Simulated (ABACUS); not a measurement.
LaSb:

```
La Sb
1.0
     0.00000    3.24500    3.24500
     3.24500    0.00000    3.24500
     3.24500    3.24500    0.00000
La Sb
1 1
Direct
  0.00000 0.00000 0.00000
  0.50000 0.50000 0.50000
```

| Quantity | Value |
| --- | --- |
| Program | ABACUS 3.10.1 |
| Task | single point |
| Functional | PBE |
| Potentials or basis | PseudoDojo NC SR 0.4.1 PBE standard |
| Cutoff | 1510 eV |
| Density cutoff | 6041 eV |
| Basis | plane waves |
| k mesh | 7 × 7 × 7 |
| Occupations | fermi-dirac, width 0.05 eV |
| Spin | no spin polarisation |

On this cell: pressure 1.5 GPa; largest force zero by symmetry; band gap on the k mesh none (metal or under the smearing width).

The same run follows on a disturbed copy (atoms moved at random, drawn with an rms of 0.05 Å):

```
CELL_PARAMETERS angstrom
0.00000 3.24500 3.24500
3.24500 0.00000 3.24500
3.24500 3.24500 0.00000
ATOMIC_POSITIONS crystal
La 0.99346 0.99185 0.01629
Sb 0.49396 0.49807 0.50221
```

Q: What changes?

A: The energy (extrapolated to zero smearing) moves by +2.8 meV/atom; pressure 1.5 GPa; largest force 0.206 eV/Å; band gap on the k mesh none (metal or under the smearing width).

Forces on the atoms (eV/Å):
```
La  -0.095 -0.164  0.081
Sb   0.095  0.164 -0.081
```

Stress tensor (GPa, compression positive):
```
 1.48 -0.03  0.01
-0.03  1.56  0.03
 0.01  0.03  1.47
```

Of two timed runs behind this (PBE single point; inputs of 2 atoms), the shorter took 28 s of wall time and the longer 3.9 min, on 4 MPI ranks of Intel Xeon 6975P-C (Granite Rapids). Launch command: `OMP_NUM_THREADS=1 mpirun -np 4 abacus > log`. The hosts were shared, so the times are rough.
